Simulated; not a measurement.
**How the vibrations of BN change with volume**

The calculation used DFT LDA, scalar-relativistic, plane waves, PAW. Cutoff 420 eV, 12×12×12 k-points (Γ-centred), fixed occupations. No spin polarisation. Phonons by linear response, acoustic sum rule imposed.

The cell, relaxed at this level:
```
B N
1.0
     2.47721    0.00243   -0.23771
    -1.22930    2.15067    0.23772
    -0.93303   -0.89743    3.28246
B N
1 1
Direct
  0.99112 0.99147 0.99398
  0.65702 0.32442 0.99283
```

The crystal is built of layers and no dispersion correction was added, so the binding between them is poorly described, and with it their spacing and whatever depends on it.

Cells at 0.98 and 1.02 times the equilibrium volume were relaxed in shape and atoms as far as symmetry leaves them free; γ = −d ln ν / d ln V, modes matched by rank.

Question: Give the optical frequencies at Γ without the LO field (cm⁻¹) at the three volumes and the mode Grüneisen parameters.

Answer:
| 0.98 V | V | 1.02 V | γ | degeneracy |
| --- | --- | --- | --- | --- |
| 753 | 758 | 762 | -0.31 | 1 |
| 1390 | 1387 | 1385 | 0.10 | 2 |

Question: What pressures hold the two strained cells, and what bulk modulus follows?

Answer: 0.64 GPa at 0.98 V and -0.48 GPa at 1.02 V, so B = −dP/d ln V ≈ 28 GPa.

Question: How does the gap respond?

Answer: It is 3.97, 4.03 and 4.08 eV at 0.98, 1 and 1.02 V: dE_g/d ln V = 2.9 eV.

Question: And the dielectric constants (a third of the trace)?

Answer: ε∞: 4.32, 4.24, 4.17; ε0: 5.7, 5.6, 5.5, in order of rising volume.

This form isn't the usual stable structure of the compound.

Wall-clock times, where recorded: LDA fixed-volume relaxation (2 runs, 2 atoms), 51 to 65 s each on one thread of Intel Xeon Platinum 8259CL (Skylake/Cascade Lake); LDA phonon run (3 runs), 82 to 84 s each on one thread of Intel Xeon Platinum 8259CL (Skylake/Cascade Lake); LDA cell relaxation (2 atoms), 3.2 min on one thread of AMD EPYC (Zen 3). The times give a sense of scale, and aren't a controlled comparison. The hosts were shared with other jobs. The program was a development build.
